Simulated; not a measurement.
# MgSe (F-43m): settings compared

One crystal, MgSe, is run at these levels: PBE, HSE06, PBE0; tasks: single point.

Everything below comes from runs of the program. Logs are shortened: lines on timing, memory, paths and dates and some standing lists are left out, and cuts for length are marked.

## Step 1: The structure

Symmetry: F-43m, No. 216, cubic system. Conventional cell: a = 5.938 Å, b = 5.938 Å, c = 5.938 Å, α = 90.00°, β = 90.00°, γ = 90.00°. Se (site symmetry -43m) is surrounded by 4 Mg at 2.57 Å. Mg (site symmetry -43m) has 4 Se at 2.57 Å as nearest neighbours.

The cell comes from a database or a generator and needn't be the stable form of this composition.

## Step 2: Single point, PBE

Input file input.yaml:

```yaml
crystal:
  lattice:
    - [0.0, 2.9689276942, 2.9689276942]
    - [2.9689276942, 0.0, 2.9689276942]
    - [2.9689276942, 2.9689276942, 0.0]
  atoms:
    - { symbol: Se, position: [0.75, 0.75, 0.75] }
    - { symbol: Mg, position: [0.0, 0.0, 0.0] }
kpoints:
  mp_grid: { grid: [6, 6, 6] }
scf:
  occupations: { method: fermi_dirac, width: 0.05 }
hamiltonian:
  xc: pbe
  pseudopotentials: { kind: all_electron, datasets: crystal }
output:
  forces: true
  stress: true
  eigenvalues: true
  elf: true
  volumetric_format: npy
```

Potentials or basis: all-electron PAW datasets made for the crystal.

Started as:

```bash
dft run input.yaml --threads 1 --pin off --max-ram 3072MiB --backend cpu --events-out ev --progress --plain --runs-dir out
```

Log:

```text
Warning: RAYON_NUM_THREADS=1 ignored (pool sized by the plan → 1); use --threads N
hamiltonian.pseudopotentials.datasets: crystal makes datasets for this crystal and solves the spheres of its atoms anew in each pass: cutoff 160.0 eV, the density's 800.0 eV; for an error of 0.50 meV an atom under PBE, 1.0 meV for the cell; an energy difference from a run of another recipe may be off by several times the error for the cell, under r2SCAN by more, where some 0.1 meV an atom stays at smaller errors; Mg in spheres of 1.191 Å, 2 of its electrons in bands, 8 on its site; Se in spheres of 1.371 Å, 6 of its electrons in bands, 10 on its site; only band paths and densities of states list, in semicore columns, the levels of the semicore shells that are solved separately: 2s of Mg, 2p of Mg, 3d of Se
Engine: dft, x86_64-unknown-linux-gnu
Pseudopotentials: kind: all_electron
Pseudopotential: Se, paw, valence charge 16, recommended cutoff 160 eV (normal), crystal/all_electron/pbe/scalar/gaussian/Se, Koelling and Harmon's equation, gaussian nucleus
Pseudopotential: Mg, paw, valence charge 10, recommended cutoff 160 eV (normal), crystal/all_electron/pbe/scalar/gaussian/Mg, Koelling and Harmon's equation, gaussian nucleus
Functional definition: PBE
  parameter kappa = 0.804
  parameter beta = 0.06672455060314922
  exchange = pbe_x(kappa = kappa, mu = beta*pi^2/3)
  correlation = pbe_c(beta = beta)
Crystal: 2 atoms, lattice volume = 52.339 Å³
Basis set: ecut = 160 eV, 259 PW (Γ), exchange–correlation on 40×40×40 points (8 copies of the dense FFT grid, shifted against one another)
Bands: 8, of which v1, the nominal top of the filled ones, is band 4 counted from 1 (3 counted from 0)
Symmetry: 24 space group operations
Space group: F-43m (ITA 216), of the structure as read, at distance tolerance 3.7e-5 Å
k-points: 16 of 216 (time reversal used)
Non-local potential: Se, projectors of the file, l = 0: 2, l = 1: 1
Non-local potential: Mg, projectors of the file, l = 0: 1, l = 1: 1
PAW form: soft (Blöchl's): semilocal exchange-correlation on the pseudo side does not see the compensation charge
PAW one-centre angular grid: Se, 110 points (default); XC on its mesh's 1901 points in the sphere
PAW one-centre angular grid: Mg, 110 points (default); XC on its mesh's 1967 points in the sphere
Initial density: superposition of atomic densities (neutral atoms: chi_scale 0, normalization atom)
Initial wavefunctions: pseudopotential atomic-orbital guess
Functional: x = pbe(κ = 0.804, μ = 0.2195149727645171), c = pbe(β = 0.06672455060314922)
iter 1 solved again at ethr=1.52e-2 eV; its pass at ethr=1.00e-1 eV (dr2=1.22e0 eV) is discarded
SCF iter   1: F=—  HF=-71579.848703 eV  |F-HF|=—  |Δ(HF+E_count)|=         —  Δρ=3.35e-2  dr2=1.21e0  ethr=1.52e-2  ⟨swp⟩=2.2  Hψ=802  notcnv=0
preconditioner: auto → none  [insulator: Δε(μ)=3.141 eV  Ē_g=11.178 eV  σ=0.050 eV  W_gap=1.00  n_scr=8 (ndim 8)  ℏωp=14.5 eV  f_vac=0.000  D(μ)=0.00/eV (n_scr^D=0)  ε∞_Penn≈2.7]
iter 2 solved again at ethr=7.35e-4 eV; its pass at ethr=1.51e-2 eV (dr2=5.88e-2 eV) is discarded
SCF iter   2: F=—  HF=-71579.536050 eV  |F-HF|=—  |Δ(HF+E_count)|=   3.13e-1  Δρ=1.25e-2  dr2=6.07e-2  ethr=7.35e-4  ⟨swp⟩=2.5  Hψ=629  notcnv=0
SCF iter   3: F=—  HF=-71579.547950 eV  |F-HF|=—  |Δ(HF+E_count)|=   1.19e-2  Δρ=4.97e-3  dr2=1.09e-2  ethr=7.35e-4  ⟨swp⟩=2.0  Hψ=256  notcnv=0
SCF iter   4: F=—  HF=-71579.552520 eV  |F-HF|=—  |Δ(HF+E_count)|=   4.57e-3  Δρ=3.18e-4  dr2=7.42e-5  ethr=1.36e-4  ⟨swp⟩=2.1  Hψ=256  notcnv=0
SCF iter   5: F=—  HF=-71579.553289 eV  |F-HF|=—  |Δ(HF+E_count)|=   7.69e-4  Δρ=1.19e-4  dr2=3.65e-6  ethr=9.27e-7  ⟨swp⟩=3.0  Hψ=320  notcnv=0
SCF iter   6: F=—  HF=-71579.553299 eV  |F-HF|=—  |Δ(HF+E_count)|=   9.68e-6  Δρ=2.76e-5  dr2=1.76e-7  ethr=4.56e-8  ⟨swp⟩=2.9  Hψ=218  notcnv=0
SCF iter   7: F=-71579.553300 eV  HF=-71579.553300 eV  |F-HF|=5.11e-9  |Δ(HF+E_count)|=   9.41e-7  Δρ=4.05e-6  dr2=9.96e-9  ethr=2.20e-9  ⟨swp⟩=3.0  Hψ=256  notcnv=0
SCF 1 converged in 7 iterations: F = -71579.553293 eV  dr2 = 9.96e-9
  Residual-converged pass: ⟨swp⟩=2.9  Hψ=223  notcnv=0  max |occ|·‖R‖ = 5.2e-6 eV (tolerance 5.3e-6 eV)  dr2=1.03e-8  dr2_onsite=5.38e-9  max |Δocc| = 2.5e-17
SCF converged after 7 iterations
Free energy (F): -71579.553293 eV
Harris-Foulkes:  -71579.553293 eV  (|F-HF|=5.11e-9)
Internal energy: -71579.553293 eV  (E = F + TS)
E sigma→0 (E₀):  -71579.553293 eV
Past the cutoff: the bands carry plane waves up to 1.75 times it, of which those up to 1.5 times it add -0.000181 eV an atom, each by itself; the spheres take 0.000173 eV an atom off the energy for waves past 1.75 times it
By the cutoff:   a pressure is off by up to 0.006 GPa (1.2 times the spheres' own share and the shells' term, over an atom's volume, and 0.004 GPa: a bound that held against runs at twice the plane waves)
Past the cutoffs: a stress includes 0.0034 GPa for waves and charges beyond them, in addition to the slope of what the spheres take
In the spheres:  the bands' charges fall short by 9.1e-7 e at most (sound up to 1e-3), those of shells solved beside the bands by 2.5e-7 e (sound up to 5e-4)
Fermi energy:    5.744664 eV
--- Per-component energies (eV) ---
  E_band       = 4.205140
  E_kinetic    = 96.795386
  E_local      = -2728.456494  (includes V_loc(G=0)·N_el)
  E_nonlocal   = 7.439440
  E_hartree    = 1342.061622
  E_xc         = -86.157939
  E_vxc        = -106.961989  (∫ρ·V_xc dr)
  E_paw        = -76051.739679  (= ΣΔE_a)
  E_vpaw       = -8079.495704  (= ΣTr[D̂ρ^β])
  E_ewald      = -2290.261928
  E_smearing   = -0.000000  (= −TS)
  E_closure    = 8130.766299  (closes the sum)
  Σ components = -71579.553293   (vs F -71579.553293, Δ=0.00e0)
  The terms above E_closure are by the made datasets' own strengths, without shells solved beside the bands.
--- Forces (eV/Å), atoms counted from 1 ---
  atom   1  Se     0.00000000    -0.00000000     0.00000000
  atom   2  Mg    -0.00000000     0.00000000    -0.00000000
  max |Σ_I F_I| component: 8.33e-17 eV/Å
--- Stress (GPa, compression-positive) ---
        1.381884       0.000000      -0.000000
        0.000000       1.381884       0.000000
       -0.000000       0.000000       1.381884
  P = ⅓ Tr σ = 1.3819 GPa (13.819 kbar)
  It holds what live shells' own plane waves past their cutoff add
--- Band table (eV; the first three rows and the last of 16) ---
  k-point 0: bands = ["-7.2501", "4.3688", "4.3688", "4.3688", "7.0306", "11.5077"]
  k-point 1: bands = ["-7.1227", "3.1885", "4.2675", "4.2675", "8.1118", "11.3181"]
  k-point 2: bands = ["-6.8422", "1.7395", "4.0856", "4.0856", "8.6740", "11.5737"]
  k-point 15: bands = ["-6.4972", "1.7109", "2.7366", "3.0380", "8.9475", "10.5163"]
```

It took 4.3 s on 1 thread of AMD EPYC 7R43 (Zen 3), shared host; peak memory 0.43 GiB.

What came out:

```
Free energy            : -71579.5533 eV
Pressure               : 1.4 GPa
Band gap on the k mesh : 2.66 eV, direct
```

## Step 3: Single point, HSE06

input.yaml: that of step 2 with these lines changed.

```diff
@@ -13,3 +13,3 @@
 hamiltonian:
-  xc: pbe
+  xc: hse06
   pseudopotentials: { kind: all_electron, datasets: crystal }
@@ -18,4 +18 @@
   stress: true
-  eigenvalues: true
-  elf: true
-  volumetric_format: npy
```

Potentials or basis: all-electron PAW datasets made for the crystal.

Started as:

```bash
dft run input.yaml --threads 1 --pin off --max-ram 3072MiB --backend cpu --events-out ev --progress --plain --runs-dir out
```

Wall time 2.6 min (1 thread of AMD EPYC 7R43 (Zen 3), shared host); peak memory 0.75 GiB.

The run converged. Its results:

* Free energy: -71580.5958 eV
* Pressure: 0.4 GPa
* Band gap on the k mesh: 3.64 eV, direct

Levels at points of the mesh, in eV from the valence-band top:
```csv
k point,band 5,band 6,band 7,band 8,band 9
"(0.00, 0.00, 0.00)",-12.68,0.00,0.00,0.00,3.64
"(0.00, 0.00, -0.50)",-12.04,-3.49,-0.40,-0.40,5.26
"(0.00, -0.50, -0.50)",-11.83,-3.19,-1.21,-1.21,4.30
```

## Step 4: Single point, PBE0

input.yaml: that of step 3 with these lines changed.

```diff
@@ -13,3 +13,3 @@
 hamiltonian:
-  xc: hse06
+  xc: pbe0
   pseudopotentials: { kind: all_electron, datasets: crystal }
```

Started as:

```bash
dft run input.yaml --threads 1 --pin off --max-ram 3072MiB --backend cpu --events-out ev --progress --plain --runs-dir out
```

Wall time 2.7 min (1 thread of AMD EPYC 7R43 (Zen 3), shared host); peak memory 0.73 GiB.

It converged, with:

- Free energy: -71580.6935 eV
- Pressure: 0.3 GPa
- Band gap on the k mesh: 4.29 eV, direct

Levels at points of the mesh, in eV from the valence-band top:
```tsv
k point	band 4	band 5	band 6	band 7	band 8	band 9
(0.00, 0.00, 0.00)	-44.28	-12.75	0.00	0.00	0.00	4.29
(0.00, 0.00, -0.50)	-44.28	-12.10	-3.55	-0.41	-0.41	5.95
(0.00, -0.50, -0.50)	-44.28	-11.89	-3.25	-1.23	-1.23	4.98
```

## Step 5: Overview

| level | cutoff (eV) | gap on the mesh (eV) | pressure (GPa) |
| --- | --- | --- | --- |
| PBE | 160 | 2.66 | 1.4 |
| HSE06 | 250 | 3.64 | 0.4 |
| PBE0 | 250 | 4.29 | 0.3 |

Alike in all rows: task single point; potentials or basis all-electron PAW datasets made for the crystal; no spin polarisation; cell as given; k mesh 6 × 6 × 6; smearing fermi-dirac 0.05 eV.

On the cell as given the gap runs from 2.66 eV (PBE) to 4.29 eV (PBE0). The pressure there spans 0.3 GPa (PBE0) to 1.4 GPa (PBE); a positive pressure means that this level wants a larger cell, a negative one a smaller.

Compare energies only between runs with the same functional and basis.
